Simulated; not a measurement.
## ScCu2: convergence with scf exx energy threshold

Input of the first run (scf exx energy threshold 0.01); the others differ in this setting and in those tied to it:

The input input.yaml:

```yaml
crystal:
  lattice:
    - [-1.6379322465, 1.6379322465, 4.1629146676]
    - [1.6379322465, -1.6379322465, 4.1629146676]
    - [1.6379322465, 1.6379322465, -4.1629146676]
  atoms:
    - { symbol: Cu, position: [0.32615544, 0.32615544, 0.0] }
    - { symbol: Cu, position: [0.67384456, 0.67384456, 0.0] }
    - { symbol: Sc, position: [0.0, 0.0, 0.0] }
hamiltonian:
  xc: hse06
  pseudopotentials: { kind: paw }
kpoints:
  mp_grid: { grid: [6, 6, 6] }
scf:
  occupations: { method: fermi_dirac, width: 0.05 }
  exx: { energy_threshold: 0.01 }
output:
  forces: true
  stress: true
  eigenvalues: true
```

Potentials or basis: built-in PAW.

Command:

```sh
$ dft run input.yaml --threads 2 --pin off --max-ram 5632MiB --backend cpu --events-out ev --progress --plain --runs-dir out
```

The cell comes from a database or a generator and needn't be the stable form of this composition.

Hardware: 2 threads of Arm Neoverse V2, on a shared host.

```csv
scf exx energy threshold,"energy less the tightest run, at zero smearing (meV/atom)",SCF cycles,CPU time (s),peak memory (GiB)
0.01,0.00,28,84,2
0.001,0.00,28,84,2
0.0001,0.00,28,87,1.9
1e-05,0.00,28,87,1.9
1e-06,0.00,28,85,1.9
1e-07,0.00,29,85,2
```

Against the tightest run, the energy stays within 1 meV/atom from 0.01 on. The tightest run that finished is the yardstick and may itself not be fully converged.

Caveat, for the tightest run too: the k mesh is coarse (spacing up to 0.45 Å⁻¹), so the values aren't converged, least of all with exact exchange.
